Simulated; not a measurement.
**Ga3Pt2: further runs on the relaxed cell**

One table from this session's results is given with a row withheld; the runs are named, their logs left out.

Method: DFT PBEsol, scalar-relativistic, plane waves, PAW.

### The structure to begin with

Symmetry: P-3m1, No. 164, trigonal system. Conventional cell: a = 4.241 Å, b = 4.241 Å, c = 5.223 Å, α = 90.00°, β = 90.00°, γ = 120.00°. Around Ga (site symmetry -3m) lie 6 Pt at 2.59 Å. Around Ga (site symmetry 3m) lie 5 Pt at 2.51 to 2.72 Å and 3 Ga at 2.87 Å. Around Pt (site symmetry 3m) lie 8 Ga at 2.51 to 2.72 Å.

Coordinates:

```cif
data_structure
_symmetry_space_group_name_H-M 'P-3m1'
_symmetry_Int_Tables_number 164
_cell_length_a 4.2411
_cell_length_b 4.2411
_cell_length_c 5.2233
_cell_angle_alpha 90.000
_cell_angle_beta 90.000
_cell_angle_gamma 120.000
_cell_volume 81.36
loop_
_atom_site_label
_atom_site_type_symbol
_atom_site_symmetry_multiplicity
_atom_site_Wyckoff_symbol
_atom_site_fract_x
_atom_site_fract_y
_atom_site_fract_z
_atom_site_occupancy
Ga1 Ga 1 a 0.00000 0.00000 0.00000 1
Ga2 Ga 2 d 0.33333 0.66667 0.64302 1
Pt1 Pt 2 d 0.33333 0.66667 0.16292 1
```

This cell was relaxed beforehand with the same method: volume 16.27 Å³/atom, gap on the mesh none (metal).

The first run:

The input, input.yaml:

```yaml
crystal:
  lattice:
    - [4.2411092947, 0.0, 0.0]
    - [-2.1205546473, 3.6729083894, 0.0]
    - [0.0, 0.0, 5.2232978156]
  atoms:
    - { symbol: Ga, position: [0.0, 0.0, 0.0] }
    - { symbol: Ga, position: [0.3333333333, 0.6666666667, 0.6430217978] }
    - { symbol: Ga, position: [0.6666666667, 0.3333333333, 0.3569782022] }
    - { symbol: Pt, position: [0.3333333333, 0.6666666667, 0.1629163995] }
    - { symbol: Pt, position: [0.6666666667, 0.3333333333, 0.8370836005] }
basis:
  ecutwfc: 420
kpoints:
  mp_grid: { grid: [12, 12, 8] }
  band_path:
    path:
      - [[0.0, 0.0, 0.0], [0.5, 0.0, 0.0], [0.33333333, 0.33333333, 0.0], [0.0, 0.0, 0.0], [0.0, 0.0, 0.5], [0.5, 0.0, 0.5], [0.33333333, 0.33333333, 0.5], [0.0, 0.0, 0.5]]
      - [[0.5, 0.0, 0.5], [0.5, 0.0, 0.0]]
      - [[0.33333333, 0.33333333, 0.5], [0.33333333, 0.33333333, 0.0]]
    npoints: 14
hamiltonian:
  xc: pbesol
scf:
  occupations: { method: gaussian, width: 0.1 }
  n_extra_bands: 12
output:
  forces: true
  stress: true
  eigenvalues: true
  populations: true
  dos: { projected: true, de: 0.02, nscf_kmesh: { grid: [18, 18, 12] } }
  bader: true
  write_density: true
  write_potential: true
  elf: true
  volumetric_format: npy
```

Command:

```
$ dft run input.yaml --threads 1 --pin off --max-ram 2560MiB --backend cpu --events-out ev --progress --plain --runs-dir out
```

Steps of the session up to this table: Bands, states and charges; Volume × 0.97; Volume × 1.03; The cell scaled to 0.94 of its volume; Point at V/V0 = 1.06.

One table of the session follows, with a row left open; its other results are not shown here.

It belongs to the step «Equation of state». 

```
volume (Å³/atom)  energy above the lowest point (meV/atom)  pressure (GPa)
          15.297                                      31.4           10.92
          15.785                                       7.4            4.98
          16.273                                       0.0            0.00
          16.761                                         ?               ?
          17.249                                      24.5           -7.55
```

Q: Estimate the row for volume (Å³/atom) = 16.761 from the others.

Worked estimate for «energy above the lowest point (meV/atom)». A straight line through the neighbours (16.273, 0.0) and (17.249, 24.5) gives 0.0 + (24.5 − 0.0) × (16.761 − 16.273) / (17.249 − 16.273) = 12.2; a parabola fitted to 3 rows on both sides gives 5.7.

The run gave: energy above the lowest point (meV/atom): 6.5; pressure (GPa): -4.15. In «energy above the lowest point (meV/atom)» the line misses by +5.7 and the parabola by -0.8.

Wall times with 5 atoms in the input, where recorded: PBEsol fixed-volume relaxation (4 runs), 92 s to 2.2 min each on one thread of Arm Neoverse V2; PBEsol single point, 2.3 min on one thread of Arm Neoverse V2; PBEsol cell relaxation, 3.7 min on one thread of Arm Neoverse V1. Each time covers all that its run computed. The hosts were shared with other jobs. The program was a development build.
